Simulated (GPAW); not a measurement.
A run of GPAW 26.7.0 is set up as follows.

File run.py:

```python
from ase import Atoms
from ase.dft.bandgap import bandgap
from ase.io import write
from ase.units import GPa
from gpaw import GPAW, PW

atoms = Atoms(['Zr', 'Zr', 'Zr', 'O', 'O', 'O', 'O', 'O', 'O'],
              cell=[[5.4206002078, 0.0, 0.0],
                    [-1.9380668938, 5.0684057274, 0.0],
                    [-1.7099167322, -2.4858155556, 4.8865885436]],
              scaled_positions=[[0.5, 0.0, 0.0],
                                [0.68253909, 0.81711481, 0.49966408],
                                [0.31746091, 0.18288519, 0.50033592],
                                [0.32644166, 0.82661231, 0.23044715],
                                [0.87397444, 0.03165411, 0.2855448],
                                [0.46459987, 0.62532707, 0.71210682],
                                [0.12602556, 0.96834589, 0.7144552],
                                [0.53540013, 0.37467293, 0.28789318],
                                [0.67355834, 0.17338769, 0.76955285]],
              pbc=True)

calc = GPAW(mode=PW(650),
            xc='PBE',
            kpts={'size': (3, 3, 3), 'gamma': True},
            occupations={'name': 'fermi-dirac', 'width': 0.05},
            nbands=63,
            maxiter=120,
            txt='gpaw.txt')
atoms.calc = calc
energy = atoms.get_potential_energy()
forces = atoms.get_forces()
stress = atoms.get_stress()
calc.write('gs.gpw')
write('result.traj', atoms)
print(f'Energy: {energy:.6f} eV')
print('Forces (eV/A):')
print(forces.round(4))
print('Stress (GPa):', (stress / GPa).round(3))
print('Fermi level:', round(calc.get_fermi_level(), 4), 'eV')
print(f'Gap: {bandgap(calc)[0]:.4f} eV, direct: {bandgap(calc, direct=True)[0]:.4f} eV')
```

Potentials or basis: GPAW PAW data sets (gpaw-data 1.2.1), pw.

Launch:

```console
$ OMP_NUM_THREADS=1 python run.py
```

Task: Estimate the pressure.

Result: -1.0 GPa.

Task: Predict the largest force.

Result: 0.059 eV/Å.

Task: What does it give for the band gap on the k mesh?

Result: 4.17 eV, indirect (least direct gap 4.49 eV).

Stress tensor (GPa, compression positive):
```
-1.01  0.08  0.12
 0.08 -1.00  0.14
 0.12  0.14 -0.96
```

Caveat: the k mesh is coarse (spacing up to 0.46 Å⁻¹), so the values aren't converged; the cutoff is short for stress and forces, so pressures can be off by a GPa or more; an odd mesh through Γ misses points on the zone boundary, where band edges often lie.

A run of the PBE single point behind this (9 atoms in its input) took 91 s on one thread of Arm Neoverse V2. The host was shared, so the time is rough.
